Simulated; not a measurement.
YSn3, space group Pm-3m, a conversion between chain and input file

With the DFT code, driven from Python.

Typed at the interpreter:
```pycon
>>> from dataclasses import dataclass
>>> from pathlib import Path
>>> import dft
>>> @dataclass(frozen=True)
... class Options:
...     functional: str = "lda"
...     smearing: str = "cold"
...     sigma: float = 0.15
...     k_density: float = 3.8
...
>>> cfg = Options()
>>> xtal = (
...     dft.Lattice.cubic(4.666)
...     .space_group(221)
...     .atom("Y", [0.0, 0.0, 0.0])
...     .atom("Sn", [0.0, 0.5, 0.5])
... )
>>> len(xtal.resolved().sites)
4
>>> setup = (
...     xtal.calculation()
...     .functional(cfg.functional)
...     .occupations(cfg.smearing, width=cfg.sigma)
...     .basis(16 * dft.Ha)
...     .kpoints(density=cfg.k_density)
...     .optics(broadening_width=0.1)
... )
>>> Path("written.yaml").write_text(setup.to_yaml())
374
>>> back = dft.Calculation.from_yaml("written.yaml")
>>> print(back.to_python())
(
    az.Lattice.cubic(4.666)
    .space_group(221)
    .atom("Y", (0.0, 0.0, 0.0))
    .atom("Sn", (0.0, 0.5, 0.5))
    .calculation()
    .basis(cutoff=435.382179935808)
    .kpoints(spacing=0.2631578947368421)
    .functional("lda")
    .occupations(method="cold", width=0.15)
    .optics(broadening_width=0.1)
)
>>> print("same input:", back.to_yaml() == setup.to_yaml())
same input: True
```

`written.yaml`, as written:
```yaml
crystal:
  lattice:
    bravais: cubic
    a: 4.666
  space_group: 221
  atoms:
    - { symbol: "Y", position: [0.0, 0.0, 0.0] }
    - { symbol: Sn, position: [0.0, 0.5, 0.5] }
basis:
  ecutwfc: 435.382179935808
kpoints:
  mp_grid:
    kspacing: 0.2631578947368421
hamiltonian:
  xc: lda
scf:
  occupations:
    method: cold
    width: 0.15
output:
  optics:
    sigma: 0.1
```

The input is only written out: it wasn't run, and its settings aren't tested.

Run time: the run behind this (4 atoms in its input) took 0.3 s (wall time) on one thread of Arm Neoverse V2. The host was shared, so the time is rough. The program was a development build.
